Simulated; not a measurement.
ZrO2:

```
Zr O
1.0
     5.26000    0.00000    0.00000
     0.00000    5.06800    0.00000
     0.00000    0.00000    5.07700
Zr O
4 8
Direct
  0.53000 0.73300 0.25000
  0.47000 0.26700 0.75000
  0.03000 0.26700 0.25000
  0.97000 0.73300 0.75000
  0.72900 0.46300 0.50000
  0.27100 0.53700 0.00000
  0.22900 0.53700 0.50000
  0.77100 0.46300 0.00000
  0.86100 0.93200 0.39400
  0.13900 0.06800 0.89400
  0.36100 0.06800 0.39400
  0.63900 0.93200 0.89400
```

Measurements of this composition are mostly on another form, of space group No. 14.

* Program: an electronic-structure code
* Task: relaxation of cell and atoms
* Functional: r2SCAN
* Potentials or basis: built-in PAW
* Cutoff: 500 eV (not typed: the program's choice for these potentials)
* k mesh: 5 × 5 × 5
* Occupations: fermi-dirac, width 0.05 eV
* Spin: no spin polarisation

At the start: volume 11.28 Å³/atom.

Problem. How do energy, volume and symmetry change on relaxing?

Solution. It ends after 6 steps and the volume is 11.39 Å³/atom (+1.0 %); space group Pca2_1 (No. 29, to 0.05 Å).

The path:
```
step  energy change (eV)  largest force (eV/Å)  volume (Å³)
   1              0.0000                0.2298       135.34
   2             -0.0191                0.0894       137.08
   3             -0.0224                0.0735       136.91
   4             -0.0241                0.0218       136.68
   5             -0.0242                0.0076       136.73
   6             -0.0253                0.0076       136.73
```

Final structure:
```
Zr O
1.0
     5.28733    0.00000    0.00000
     0.00000    5.07260    0.00000
     0.00000    0.00000    5.09796
Zr O
4 8
Direct
  0.53058 0.73360 0.25116
  0.46942 0.26640 0.75116
  0.03058 0.26640 0.25116
  0.96942 0.73360 0.75116
  0.72913 0.46373 0.49997
  0.27087 0.53627 0.99997
  0.22913 0.53627 0.49997
  0.77087 0.46373 0.99997
  0.86585 0.93236 0.39287
  0.13415 0.06764 0.89287
  0.36585 0.06764 0.39287
  0.63415 0.93236 0.89287
```

Caveat: the plane-wave basis is chosen anew once the cell has moved, so the energies of steps on either side of that aren't comparable; the PAW data sets come from PBE, with cores solved anew for the run's functional, which leaves a small shift of forces and pressure.

Time and hardware: the r2SCAN cell relaxation behind this (12 atoms in its input) took 1.8 min (wall time) on 4 threads of Intel Xeon at 2.7 GHz, with a peak memory of 0.88 GiB. Launch command: `dft run input.yaml --threads 4 --pin off --max-ram 11264MiB --backend cpu --events-out ev --progress --plain --runs-dir out`. The host was shared, and the program was a development build.
